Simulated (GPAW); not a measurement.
FeSb:

```
Sb Fe
1.0
     4.06000    0.00000    0.00000
    -2.03000    3.51606    0.00000
     0.00000    0.00000    5.13000
Sb Fe
2 2
Direct
  0.66667 0.33333 0.75000
  0.33333 0.66667 0.25000
  0.00000 0.00000 0.50000
  0.00000 0.00000 0.00000
```

Base run:

```yaml
Program: GPAW 26.7.0
Functional: PBEsol
Potentials_or_basis: PAW data sets generated in the run's folder for this functional
Cutoff: 450 eV
Basis: pw
k_mesh: 6 × 6 × 4
Occupations: fermi-dirac, width 0.05 eV
Spin: collinear spin, ferromagnetic start
Starting_moments: "[0.0, 0.0, 4.0, 4.0] μB"
```

Its results: band gap on the k mesh none (metal or under the smearing width); pressure -11.5 GPa; net moment 3.07 μB per cell; site moments Sb -0.07; Fe +1.61 μB.

Question: The run is repeated on the same cell with these changes: functional from PBEsol to LDA; potentials or basis from PAW data sets generated in the run's folder for this functional to the program's PAW data sets (release 1.2.1) made for this functional. What comes out?

Answer: Band gap on the k mesh none (metal or under the smearing width); pressure -15.6 GPa; net moment 2.98 μB per cell; site moments Sb -0.06; Fe +1.53 μB.

Caveats: the cutoff is short for stress and forces, so pressures can be off by a GPa or more; only a ferromagnetic start was run, and an antiferromagnetic order may lie lower in energy; so large a pressure means that the cell lies far from this level's equilibrium, or that cutoff or potentials fall short (some runs).

Not every run made on this cell is shown here.

Wall-clock times with 4 atoms in the input: LDA single point, 80 s; PBEsol single point, 94 s. They ran on one thread of Arm Neoverse V2. Each time covers all that its run computed. The hosts were shared with other jobs, which can slow a run.
